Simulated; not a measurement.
**InSb: eigenvalues along the path**

```xyz
2
Lattice="0.0000 3.2391 3.2391 3.2391 0.0000 3.2391 3.2391 3.2391 0.0000" Properties=species:S:1:pos:R:3 pbc="T T T"
In    0.0000    0.0000    0.0000
Sb    4.8586    4.8586    4.8586
```

Atom numbers follow the list: In1, Sb2.

The cell is COD entry 9008853, as deposited and not checked against the literature; nothing was relaxed.

These are results of an electronic-structure code, DFT, PBE, all-electron LAPW, Dirac equation with spin-orbit coupling, not measurements.

Sampling and basis: a Γ-centred 9×9×9 k mesh, Fermi–Dirac smearing of 0.05 eV, basis error target 0.25 meV/atom, no spin polarisation.

Path points, in fractions of the reciprocal vectors: Γ (0.000, 0.000, 0.000), X (-0.500, -0.500, 0.000), U (-0.375, -0.375, 0.250), K (-0.375, 0.000, 0.375), L (0.000, 0.000, 0.500), W (-0.500, -0.250, 0.250). Levels in eV from the Fermi level; bands 27 to 52, counted from the lowest band of the run. The gap is zero.

```
# k(1/Å) point b27 b28 b29 b30 b31 b32 b33 b34 b35 b36 b37 b38 b39 b40 b41 b42 b43 b44 b45 b46 b47 b48 b49 b50 b51 b52
0.000 Γ -15.32 -15.32 -15.32 -15.32 -14.51 -14.51 -14.45 -14.45 -14.45 -14.45 -10.97 -10.97 -0.76 -0.76 -0.43 -0.43 -0.02 -0.02 -0.02 -0.02 2.43 2.43 2.85 2.85 2.85 2.85
0.194 - -15.32 -15.32 -15.32 -15.32 -14.51 -14.51 -14.45 -14.45 -14.45 -14.45 -10.84 -10.84 -1.86 -1.86 -0.85 -0.85 -0.47 -0.47 1.08 1.08 2.31 2.31 3.20 3.20 3.34 3.34
0.388 - -15.33 -15.33 -15.31 -15.31 -14.51 -14.51 -14.45 -14.45 -14.45 -14.45 -10.49 -10.49 -3.26 -3.26 -1.50 -1.50 -1.23 -1.23 1.53 1.53 2.24 2.24 4.39 4.39 4.44 4.44
0.582 - -15.34 -15.34 -15.31 -15.31 -14.52 -14.52 -14.45 -14.45 -14.45 -14.45 -9.95 -9.95 -4.58 -4.58 -2.09 -2.09 -1.88 -1.88 1.14 1.14 2.08 2.08 5.67 5.67 5.80 5.80
0.776 - -15.34 -15.34 -15.30 -15.30 -14.52 -14.52 -14.45 -14.45 -14.44 -14.44 -9.33 -9.33 -5.67 -5.67 -2.48 -2.48 -2.30 -2.30 0.97 0.97 1.51 1.51 6.97 6.97 7.16 7.16
0.970 X -15.34 -15.34 -15.30 -15.30 -14.53 -14.53 -14.45 -14.45 -14.44 -14.44 -8.99 -8.99 -6.16 -6.16 -2.62 -2.62 -2.44 -2.44 1.09 1.09 1.10 1.10 7.79 7.79 7.91 7.91
1.038 - -15.35 -15.34 -15.30 -15.30 -14.53 -14.52 -14.45 -14.45 -14.44 -14.44 -8.99 -8.99 -6.17 -6.15 -2.69 -2.62 -2.48 -2.44 1.10 1.11 1.22 1.24 7.54 7.70 7.76 7.82
1.107 - -15.35 -15.34 -15.30 -15.30 -14.54 -14.51 -14.45 -14.45 -14.44 -14.44 -8.99 -8.98 -6.17 -6.12 -2.86 -2.76 -2.47 -2.43 1.13 1.14 1.58 1.62 7.15 7.30 7.48 7.51
1.176 - -15.35 -15.33 -15.31 -15.30 -14.55 -14.51 -14.45 -14.45 -14.44 -14.43 -8.99 -8.98 -6.15 -6.08 -3.09 -2.98 -2.40 -2.37 1.19 1.20 2.11 2.16 6.73 6.85 7.09 7.11
1.244 - -15.36 -15.33 -15.31 -15.30 -14.55 -14.50 -14.45 -14.45 -14.44 -14.43 -9.00 -8.99 -6.12 -6.04 -3.31 -3.18 -2.31 -2.28 1.26 1.28 2.73 2.81 6.33 6.40 6.66 6.67
1.313 U -15.36 -15.33 -15.31 -15.30 -14.55 -14.49 -14.46 -14.46 -14.44 -14.43 -9.03 -9.02 -6.08 -5.98 -3.46 -3.32 -2.18 -2.17 1.35 1.38 3.38 3.51 5.98 5.99 6.22 6.23
1.432 - -15.36 -15.33 -15.31 -15.30 -14.55 -14.49 -14.46 -14.46 -14.44 -14.43 -9.06 -9.05 -6.04 -5.93 -3.47 -3.32 -2.28 -2.24 1.69 1.74 3.69 3.86 5.13 5.24 5.76 5.83
1.550 - -15.36 -15.33 -15.31 -15.30 -14.55 -14.48 -14.47 -14.46 -14.44 -14.43 -9.08 -9.07 -6.01 -5.89 -3.40 -3.24 -2.49 -2.43 2.40 2.54 3.65 3.76 4.38 4.54 5.36 5.48
1.669 - -15.36 -15.33 -15.31 -15.30 -14.55 -14.48 -14.47 -14.46 -14.44 -14.43 -9.08 -9.07 -6.01 -5.89 -3.40 -3.24 -2.49 -2.43 2.40 2.54 3.65 3.76 4.38 4.54 5.36 5.48
1.788 - -15.36 -15.33 -15.31 -15.30 -14.55 -14.49 -14.46 -14.46 -14.44 -14.43 -9.06 -9.05 -6.04 -5.93 -3.47 -3.32 -2.28 -2.24 1.69 1.74 3.69 3.86 5.13 5.24 5.76 5.83
1.907 K -15.36 -15.33 -15.31 -15.30 -14.55 -14.49 -14.46 -14.46 -14.44 -14.43 -9.03 -9.02 -6.08 -5.98 -3.46 -3.32 -2.18 -2.17 1.35 1.38 3.38 3.51 5.98 5.99 6.22 6.23
2.112 - -15.35 -15.33 -15.31 -15.30 -14.55 -14.48 -14.48 -14.46 -14.44 -14.43 -9.33 -9.33 -5.72 -5.61 -3.46 -3.31 -1.70 -1.69 1.65 1.70 4.28 4.60 4.95 4.98 5.15 5.41
2.318 - -15.34 -15.33 -15.31 -15.31 -14.53 -14.49 -14.47 -14.46 -14.44 -14.44 -9.88 -9.88 -4.90 -4.81 -2.83 -2.69 -1.14 -1.12 1.70 1.81 3.95 3.95 4.00 4.05 4.31 4.39
2.524 - -15.33 -15.33 -15.32 -15.31 -14.52 -14.50 -14.46 -14.46 -14.45 -14.44 -10.44 -10.44 -3.63 -3.57 -1.86 -1.72 -0.64 -0.62 1.36 1.49 3.14 3.24 3.31 3.31 4.26 4.30
2.730 - -15.32 -15.32 -15.32 -15.32 -14.51 -14.51 -14.46 -14.45 -14.45 -14.45 -10.83 -10.83 -2.07 -2.03 -0.90 -0.78 -0.27 -0.25 0.82 0.90 2.65 2.73 2.92 2.93 3.37 3.41
2.935 Γ -15.32 -15.32 -15.32 -15.32 -14.51 -14.51 -14.45 -14.45 -14.45 -14.45 -10.97 -10.97 -0.76 -0.76 -0.43 -0.43 -0.02 -0.02 -0.02 -0.02 2.43 2.43 2.85 2.85 2.85 2.85
3.103 - -15.32 -15.32 -15.32 -15.32 -14.51 -14.51 -14.45 -14.45 -14.45 -14.45 -10.87 -10.87 -1.78 -1.78 -0.65 -0.65 -0.16 -0.16 0.61 0.61 2.70 2.70 3.00 3.00 3.05 3.05
3.271 - -15.32 -15.32 -15.32 -15.32 -14.51 -14.51 -14.46 -14.46 -14.45 -14.44 -10.61 -10.61 -3.20 -3.20 -0.95 -0.95 -0.47 -0.47 0.70 0.70 3.15 3.15 3.43 3.44 3.86 3.86
3.439 - -15.33 -15.33 -15.32 -15.32 -14.51 -14.51 -14.47 -14.47 -14.44 -14.44 -10.22 -10.22 -4.50 -4.50 -1.24 -1.24 -0.77 -0.77 0.51 0.51 3.41 3.41 3.66 3.67 5.17 5.17
3.607 - -15.33 -15.33 -15.32 -15.32 -14.51 -14.51 -14.47 -14.47 -14.44 -14.43 -9.80 -9.80 -5.48 -5.48 -1.44 -1.44 -0.97 -0.97 0.35 0.35 3.48 3.48 3.68 3.68 5.88 5.88
3.775 L -15.33 -15.33 -15.32 -15.32 -14.51 -14.51 -14.47 -14.47 -14.43 -14.43 -9.60 -9.60 -5.87 -5.87 -1.51 -1.51 -1.04 -1.04 0.29 0.29 3.47 3.47 3.66 3.66 5.85 5.85
3.913 - -15.34 -15.33 -15.32 -15.31 -14.53 -14.50 -14.48 -14.47 -14.43 -14.43 -9.55 -9.55 -5.87 -5.84 -1.94 -1.85 -1.33 -1.30 0.82 0.89 3.38 3.39 3.80 3.82 6.12 6.14
4.050 - -15.35 -15.33 -15.31 -15.30 -14.54 -14.49 -14.48 -14.46 -14.44 -14.43 -9.41 -9.41 -5.86 -5.80 -2.70 -2.58 -1.69 -1.64 1.61 1.71 3.20 3.21 4.43 4.51 6.07 6.11
4.187 - -15.35 -15.33 -15.31 -15.30 -14.55 -14.48 -14.48 -14.46 -14.44 -14.43 -9.22 -9.22 -5.91 -5.81 -3.24 -3.09 -2.16 -2.09 2.23 2.39 3.24 3.29 4.73 4.97 5.73 5.96
4.324 - -15.36 -15.33 -15.30 -15.30 -14.56 -14.48 -14.47 -14.46 -14.44 -14.43 -9.04 -9.03 -6.04 -5.92 -3.39 -3.22 -2.64 -2.58 2.73 2.97 3.51 3.62 4.23 4.38 5.10 5.23
4.461 W -15.36 -15.33 -15.30 -15.30 -14.56 -14.48 -14.47 -14.46 -14.44 -14.43 -8.96 -8.95 -6.11 -5.99 -3.30 -3.01 -3.00 -2.93 3.04 3.42 3.74 3.78 3.85 4.10 4.70 4.71
4.558 - -15.36 -15.33 -15.30 -15.30 -14.56 -14.49 -14.46 -14.46 -14.44 -14.43 -8.96 -8.95 -6.12 -6.01 -3.24 -2.97 -2.96 -2.89 2.70 2.97 2.99 3.05 4.74 4.87 5.12 5.19
4.655 - -15.36 -15.33 -15.30 -15.30 -14.55 -14.50 -14.46 -14.45 -14.44 -14.43 -8.97 -8.96 -6.14 -6.05 -3.10 -2.85 -2.85 -2.78 2.10 2.23 2.30 2.31 5.71 5.83 5.90 6.06
4.752 - -15.35 -15.33 -15.30 -15.30 -14.55 -14.51 -14.45 -14.45 -14.44 -14.43 -8.98 -8.97 -6.16 -6.09 -2.91 -2.73 -2.69 -2.62 1.56 1.63 1.69 1.71 6.64 6.75 6.78 6.97
4.849 - -15.35 -15.34 -15.30 -15.30 -14.54 -14.52 -14.45 -14.45 -14.44 -14.44 -8.99 -8.99 -6.17 -6.14 -2.72 -2.63 -2.53 -2.48 1.19 1.23 1.27 1.27 7.38 7.53 7.56 7.70
4.946 X -15.34 -15.34 -15.30 -15.30 -14.53 -14.53 -14.45 -14.45 -14.44 -14.44 -8.99 -8.99 -6.16 -6.16 -2.62 -2.62 -2.44 -2.44 1.09 1.09 1.10 1.10 7.79 7.79 7.91 7.91
```

The run behind this (2 atoms in its input) took 85 s of wall time on one thread (processor not recorded). The program was a development build.
